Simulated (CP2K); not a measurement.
The system is SrC2.

```xyz
3
Lattice="4.4619 0.0000 0.0000 0.6681 4.4116 0.0000 -2.5650 -2.2058 2.9092" Properties=species:S:1:pos:R:3 pbc="T T T"
Sr    0.0000    0.0000    0.0000
C     3.0164    2.5940    0.0000
C     2.1136    1.8176    0.0000
```

Base run:

```yaml
Program: CP2K 2026.2
Functional: TASK
Potentials_or_basis: POTENTIAL_UZH Sr GTH-SCAN-q10, C GTH-SCAN-q4; TZVP-MOLOPT-SCAN-GTH basis
Density_cutoff: 17687 eV
k_mesh: 9 × 9 × 9
Occupations: fermi-dirac, width 0.01 eV
Spin: no spin polarisation
```

Its results: band gap on the k mesh 2.92 eV, indirect (least direct gap 3.68 eV); pressure 13.2 GPa; largest force 5.203 eV/Å.

Task: The run is repeated on the same cell with these changes: functional from TASK to r2SCAN. What comes out?

Result: Band gap on the k mesh 2.35 eV, indirect (least direct gap 3.10 eV); pressure 6.2 GPa; largest force 5.884 eV/Å.

Caveats: the basis of atomic orbitals isn't converged, which shifts pressures, moduli and gaps; the potentials were made for another functional, which shifts forces and pressure (some runs); forces of over 1 eV/Å show positions far from the minimum, so gaps and moduli don't describe the material at rest (some runs).

A k mesh can miss the band edges.

Not every run made on this cell is shown here.

Wall time of the runs with 3 atoms in the input: r2SCAN band structure, 2.1 min; TASK band structure, 2.6 min. They ran on one thread of Arm Neoverse V2. Launch command: `OMP_NUM_THREADS=1 cp2k.psmp -i src2_bands.inp -o src2_bands.out`. The times give a sense of scale, and aren't a controlled comparison. The hosts were shared with other jobs, which can slow a run.
